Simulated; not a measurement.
# IrO2: response to strain, part 2 of 2

Aim: deform IrO2 (zz strain of +1 %) and compute stress, forces and field gradients with LAPW, PAW and all-electron datasets made for the crystal.

DFT PBE; a database cell (COD). «Crystal datasets» are all-electron PAW datasets made for this crystal. Earlier steps stand in the parts before.

## (5) All-electron PAW on datasets made for the crystal

input.yaml reads:

```yaml
crystal:
  lattice:
    - [4.499, 0.0, 0.0]
    - [0.0, 4.499, 0.0]
    - [0.0, 0.0, 3.17746]
  atoms:
    - { symbol: Ir, position: [0.0, 0.0, 0.0] }
    - { symbol: Ir, position: [0.5, 0.5, 0.5] }
    - { symbol: O, position: [0.311, 0.311, 0.0] }
    - { symbol: O, position: [0.189, 0.811, 0.5] }
    - { symbol: O, position: [0.689, 0.689, 0.0] }
    - { symbol: O, position: [0.811, 0.189, 0.5] }
kpoints:
  mp_grid: { grid: [8, 8, 11] }
scf:
  occupations: { method: fermi_dirac, width: 0.05 }
hamiltonian:
  xc: pbe
  pseudopotentials: { kind: all_electron, datasets: crystal }
output:
  forces: true
  stress: true
  eigenvalues: true
  efg: { contact_densities: true }
```

Launch:

```sh
$ dft run input.yaml --threads 2 --pin off --max-ram 6144MiB --backend cpu --events-out ev --progress --plain --runs-dir out
```

The program printed:

```text
hamiltonian.pseudopotentials.datasets: crystal makes datasets for this crystal and solves the spheres of its atoms anew in each pass: cutoff 480.0 eV, the density's 1920.0 eV; for an error of 0.50 meV an atom under PBE, 3.0 meV for the cell; an energy difference from a run of another recipe may be off by several times the error for the cell, under r2SCAN by more, where some 0.1 meV an atom stays at smaller errors; O in spheres of 0.889 Å, 6 of its electrons in bands; Ir in spheres of 1.085 Å, 17 of its electrons in bands, 14 on its site; only band paths and densities of states list, in semicore columns, the levels of the semicore shells that are solved separately: 4f of Ir
band count auto-derived: 37 (N_el = 58.0; filled up to band 29; 35 by the electrons, moments and atoms)
Ir: output.efg is read without spin–orbit coupling, which moves field gradients at and beside such atoms by some per cent and up to a factor of two; PAW files take it under magnetization.noncollinear and magnetization.spin_orbit
Engine: dft
Pseudopotentials: kind: all_electron
Pseudopotential: Ir, paw, valence charge 31, recommended cutoff 480 eV (normal), Koelling and Harmon's equation, gaussian nucleus
Pseudopotential: O, paw, valence charge 6, recommended cutoff 480 eV (normal), Koelling and Harmon's equation, gaussian nucleus
Functional definition: PBE
  parameter kappa = 0.804
  parameter beta = 0.06672455060314922
  exchange = pbe_x(kappa = kappa, mu = beta*pi^2/3)
  correlation = pbe_c(beta = beta)
Crystal: 6 atoms, lattice volume = 64.315 Å³
Basis set: ecut = 480 eV, 1519 PW (Γ), exchange–correlation on 72×72×48 points (8 copies of the dense FFT grid, shifted against one another)
Bands: 37, of which v1, the nominal top of the filled ones, is band 29 counted from 1 (28 counted from 0)
Symmetry: 16 space group operations
Space group: P42/mnm (ITA 136), of the structure as read, at distance tolerance 4.0e-5 Å
k-points: 90 of 704
Non-local potential: Ir, projectors of the file, l = 0: 2, l = 1: 2, l = 2: 1
Non-local potential: O, projectors of the file, l = 0: 1, l = 1: 2
PAW form: soft (Blöchl's): semilocal exchange-correlation on the pseudo side does not see the compensation charge
PAW one-centre angular grid: Ir, 590 points (default); XC on its mesh's 1739 points in the sphere
PAW one-centre angular grid: O, 110 points (default); XC on its mesh's 1905 points in the sphere
Initial density: superposition of atomic densities (neutral atoms: chi_scale 0, normalization atom)
Initial wavefunctions: pseudopotential atomic-orbital guess
Functional: x = pbe(κ = 0.804, μ = 0.2195149727645171), c = pbe(β = 0.06672455060314922)
iter 1 solved again at ethr=5.81e-2 eV; its pass at ethr=1.00e-1 eV (dr2=3.37e1 eV) is discarded
SCF iter   1: F=—  HF=-978247.907570 eV  |F-HF|=—  |Δ(HF+E_count)|=         —  Δρ=2.33e-1  dr2=3.30e1  ethr=5.81e-2  ⟨swp⟩=2.1  Hψ=16574  notcnv=0
preconditioner: auto → Kerker (q_TF=auto, 2.682 Å⁻¹)  [metal: Δε(μ)=0.013 eV  Ē_g=13.578 eV  σ=0.050 eV  W_gap=0.07  n_scr=18 (ndim 8)  ℏωp=30.0 eV  f_vac=0.000  D(μ)=3.51/eV (n_scr^D=38)]
iter 2 solved again at ethr=2.39e-3 eV; its pass at ethr=5.69e-2 eV (dr2=1.38e0 eV) is discarded
SCF iter   2: F=—  HF=-978240.583048 eV  |F-HF|=—  |Δ(HF+E_count)|=    7.32e0  Δρ=6.50e-2  dr2=1.33e0  ethr=2.39e-3  ⟨swp⟩=3.4  Hψ=13892  notcnv=0  defer=15
SCF iter   3: F=—  HF=-978240.320886 eV  |F-HF|=—  |Δ(HF+E_count)|=   2.62e-1  Δρ=3.49e-2  dr2=2.35e-1  ethr=2.28e-3  ⟨swp⟩=3.3  Hψ=6903  notcnv=0  defer=4
SCF iter   4: F=—  HF=-978240.360445 eV  |F-HF|=—  |Δ(HF+E_count)|=   3.96e-2  Δρ=1.14e-2  dr2=2.82e-2  ethr=4.06e-4  ⟨swp⟩=4.1  Hψ=7180  notcnv=0  defer=30
SCF iter   5: F=—  HF=-978240.360767 eV  |F-HF|=—  |Δ(HF+E_count)|=   3.21e-4  Δρ=2.33e-3  dr2=4.21e-3  ethr=4.86e-5  ⟨swp⟩=3.6  Hψ=8229  notcnv=0  defer=7
SCF iter   6: F=—  HF=-978240.363191 eV  |F-HF|=—  |Δ(HF+E_count)|=   2.42e-3  Δρ=7.48e-4  dr2=2.55e-4  ethr=7.26e-6  ⟨swp⟩=2.4  Hψ=6068  notcnv=0  defer=1
SCF iter   7: F=—  HF=-978240.363265 eV  |F-HF|=—  |Δ(HF+E_count)|=   7.38e-5  Δρ=2.78e-4  dr2=5.16e-5  ethr=4.40e-7  ⟨swp⟩=3.0  Hψ=7728  notcnv=0
SCF iter   8: F=—  HF=-978240.363298 eV  |F-HF|=—  |Δ(HF+E_count)|=   3.29e-5  Δρ=7.36e-5  dr2=4.61e-6  ethr=8.89e-8  ⟨swp⟩=3.0  Hψ=6399  notcnv=0
SCF iter   9: F=—  HF=-978240.363301 eV  |F-HF|=—  |Δ(HF+E_count)|=   3.43e-6  Δρ=2.33e-5  dr2=4.43e-7  ethr=7.94e-9  ⟨swp⟩=3.0  Hψ=7137  notcnv=0
SCF iter  10: F=-978240.363302 eV  HF=-978240.363302 eV  |F-HF|=1.92e-8  |Δ(HF+E_count)|=   5.18e-7  Δρ=6.69e-6  dr2=2.86e-8  ethr=7.63e-10  ⟨swp⟩=3.0  Hψ=7259  notcnv=0
SCF 1 converged in 10 iterations: F = -978240.363309 eV  dr2 = 2.86e-8
  Residual-converged pass: ⟨swp⟩=3.3  Hψ=7265  notcnv=0  max |occ|·‖R‖ = 6.6e-6 eV (tolerance 6.7e-6 eV)  dr2=2.86e-8  dr2_onsite=1.15e-8  max |Δocc| = 3.2e-9
SCF converged after 10 iterations
Free energy (F): -978240.363309 eV
Harris-Foulkes:  -978240.363309 eV  (|F-HF|=1.92e-8)
Internal energy: -978240.339664 eV  (E = F + TS)
E sigma→0 (E₀):  -978240.351487 eV
Entropy (-TS):   -0.023645 eV (-3.941 meV/atom)
Past the cutoff: the bands carry plane waves up to 1.75 times it, of which those up to 1.5 times it add -0.000304 eV an atom, each by itself; the spheres take 0.000133 eV an atom off the energy for waves past 1.75 times it
By the cutoff:   a pressure is off by up to 0.007 GPa (1.2 times the spheres' own share and the shells' term, over an atom's volume, and 0.004 GPa: a bound that held against runs at twice the plane waves)
Past the cutoffs: a stress includes 0.0035 GPa for waves and charges beyond them, in addition to the slope of what the spheres take
In the spheres:  the bands' charges fall short by 2.9e-7 e at most (sound up to 1e-3), those of shells solved beside the bands by 2.1e-8 e (sound up to 5e-4)
Fermi energy:    17.137872 eV
--- Per-component energies (eV) ---
  The terms above E_closure are by the made datasets' own strengths, without shells solved beside the bands.
--- Forces (eV/Å), atoms counted from 1 ---
  atom   1  Ir    -0.00000000    -0.00000000     0.00000000
  atom   2  Ir     0.00000000     0.00000000     0.00000000
  atom   3  O     -0.31923475    -0.31923475     0.00000000
  atom   4  O      0.31923475    -0.31923475     0.00000000
  atom   5  O      0.31923475     0.31923475     0.00000000
  atom   6  O     -0.31923475     0.31923475     0.00000000
  max |Σ_I F_I| component: 5.55e-17 eV/Å
--- Stress (GPa, compression-positive) ---
        3.364518       0.000000       0.000000
        0.000000       3.364518       0.000000
        0.000000       0.000000       5.637902
  P = ⅓ Tr σ = 4.1223 GPa (41.223 kbar)
  It holds what live shells' own plane waves past their cutoff add
--- PAW observables at the nuclei: V_zz in 10²¹ V/m², potentials from the cell's mean, atoms counted from 1 ---
  atom   1  Ir V_zz =   -13.443577   η = 0.1048   by run symmetry: allowed
            electrostatic potential = -15782.817274 V   contact ρ = 11159850.826571 e/Å³
  atom   2  Ir V_zz =   -13.443577   η = 0.1048   by run symmetry: allowed
            electrostatic potential = -15782.817274 V   contact ρ = 11159850.826571 e/Å³
  atom   3  O  V_zz =    -9.572630   η = 0.1564   by run symmetry: allowed
            electrostatic potential = -629.582868 V   contact ρ = 2157.366003 e/Å³
  atom   4  O  V_zz =    -9.572630   η = 0.1564   by run symmetry: allowed
            electrostatic potential = -629.582868 V   contact ρ = 2157.366003 e/Å³
  atom   5  O  V_zz =    -9.572630   η = 0.1564   by run symmetry: allowed
            electrostatic potential = -629.582868 V   contact ρ = 2157.366003 e/Å³
  atom   6  O  V_zz =    -9.572630   η = 0.1564   by run symmetry: allowed
            electrostatic potential = -629.582868 V   contact ρ = 2157.366003 e/Å³
--- Band table (eV; the first three rows and the last of 90) ---
  k-point 0: bands = ["-76.2349", "-76.2334", "-33.1998", "-33.1998", "-33.1403", "-33.1250", "-32.9478", "-32.9478", "-4.0834", "-2.9087", "-1.7608", "-1.7608", "7.3467", "7.5848", "9.1082", "9.1082", "9.3331", "11.9462", "12.2693", "12.2693", "13.4859", "14.2090", "14.2090", "14.5976", "14.7232", "14.7232", "14.7463", "14.9013", "15.0470", "17.8970", "18.3583", "21.2990", "21.4264"]
  k-point 1: bands = ["-76.2347", "-76.2332", "-33.1991", "-33.1991", "-33.1484", "-33.1338", "-32.9467", "-32.9467", "-4.0027", "-2.8616", "-1.8090", "-1.8090", "7.4588", "7.6685", "9.1788", "9.1788", "9.4179", "11.6212", "12.3315", "12.3315", "12.9727", "13.6767", "13.6767", "14.7301", "14.8214", "14.9325", "15.1299", "15.2723", "15.2723", "18.0950", "18.2718", "21.1814", "21.1814"]
  k-point 2: bands = ["-76.2341", "-76.2328", "-33.1974", "-33.1974", "-33.1701", "-33.1573", "-32.9438", "-32.9438", "-3.7756", "-2.7408", "-1.9356", "-1.9356", "7.7820", "7.9016", "9.3728", "9.3728", "9.6697", "10.9014", "12.0925", "12.4583", "12.4583", "13.0529", "13.0529", "14.2929", "14.9980", "15.2166", "15.3314", "15.9769", "15.9769", "18.0234", "18.5857", "20.6463", "20.6463"]
  k-point 89: bands = ["-76.2317", "-76.2317", "-33.2361", "-33.2361", "-33.1921", "-33.1921", "-32.9348", "-32.9348", "-2.5347", "-2.5347", "-2.4245", "-2.4245", "8.8716", "8.8716", "9.3083", "9.3083", "9.7671", "9.7671", "11.5737", "11.5737", "12.8522", "12.8522", "13.7960", "13.7960", "15.2717", "15.2717", "15.9007", "15.9007", "16.6940", "16.6940", "19.4084", "19.4084", "20.2837"]
```

It took 42 s on 2 threads of Intel Xeon 6975P-C (Granite Rapids), shared host; peak memory 3 GiB.

In short: pressure 4.12 GPa; no gap; largest force 0.451 eV/Å; Vzz Ir1 -13.44 (η = 0.10), O3 -9.57 (η = 0.16) (10²¹ V/m²).

## (6) Stress and forces compared

Stress (GPa, compression positive):

```csv
method,xx,yy,zz,yz,xz,xy
LAPW,3.36,3.36,5.64,0.00,0.00,0.00
PAW,3.25,3.25,5.46,0.00,0.00,0.00
crystal datasets,3.36,3.36,5.64,0.00,0.00,0.00
```

Forces (eV/Å):

```csv
atom,LAPW x,LAPW y,LAPW z,PAW x,PAW y,PAW z,crystal datasets x,crystal datasets y,crystal datasets z
Ir1,0.000,0.000,0.000,0.000,0.000,0.000,0.000,0.000,0.000
Ir2,0.000,0.000,0.000,0.000,0.000,0.000,0.000,0.000,0.000
O3,-0.319,-0.319,0.000,-0.316,-0.316,0.000,-0.319,-0.319,0.000
O4,0.319,-0.319,0.000,0.316,-0.316,0.000,0.319,-0.319,0.000
O5,0.319,0.319,0.000,0.316,0.316,0.000,0.319,0.319,0.000
O6,-0.319,0.319,0.000,-0.316,0.316,0.000,-0.319,0.319,0.000
```

```
          method  pressure (GPa)  largest force (eV/Å)  Vzz Ir1 (10²¹ V/m²)  Vzz O3 (10²¹ V/m²)  SCF cycles, all passes
            LAPW            4.12                 0.451                    –                   –                       9
             PAW            3.99                 0.447               -13.62               -9.75                       6
crystal datasets            4.12                 0.451               -13.44               -9.57                      10
```

## (7) What came out

This closing draws on all 2 parts.

```
                                 quantity                                           value
                                 pressure  LAPW 4.12, PAW 3.99, crystal datasets 4.12 GPa
largest shear or deviatoric stress (LAPW)                                        1.52 GPa
```

The largest part of the stress beyond the pressure is 1.52 GPa in size, in the zz component; the atoms are carried along and not relaxed. No run of the undeformed cell stands beside it, so the pressure holds what the given cell had before the change. PAW: stress within 0.18 GPa of LAPW, forces within 3 meV/Å. Crystal datasets: stress within 0.01 GPa of LAPW, forces within 1 meV/Å. Spin-orbit coupling is left out, though the cell holds Ir; in elements this heavy it can shift bands and gaps by tenths of an eV.
